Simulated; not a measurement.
**Choice of functional: ZrN**

```xyz
2
Lattice="0.0000 2.2842 2.2842 2.2842 0.0000 2.2842 2.2842 2.2842 0.0000" Properties=species:S:1:pos:R:3 pbc="T T T"
Zr    0.0000    0.0000    0.0000
N     2.2842    2.2842    2.2842
```

Atom numbers follow the list: Zr1, N2.

The cell is COD entry 4303945, as deposited and not checked against the literature; nothing was relaxed.

Spin polarisation is left out, and whether a magnetic state lies lower isn't shown here.

One fixed cell is solved with several functionals by full-potential LAPW, scalar-relativistically. A positive pressure means that the functional wants a larger cell.

The runs use a Γ-centred 9×9×9 k mesh, Fermi–Dirac smearing of 0.01 eV, basis error target 0.25 meV/atom, no spin polarisation.

```
setting  P (GPa)  lowest level at Γ above −25 eV, from the valence-band top or, without a gap, the Fermi level (eV)
    PBE     4.48                                                                                             -16.30
    LDA    -7.65                                                                                             -16.07
 PBEsol    -2.78                                                                                             -16.23
 r²SCAN     3.08                                                                                             -17.47
```

Cost: 4 timed runs behind this (inputs of 2 atoms) took 6.6 to 24 s of wall time each, on one thread (processor not recorded). The program was a development build.
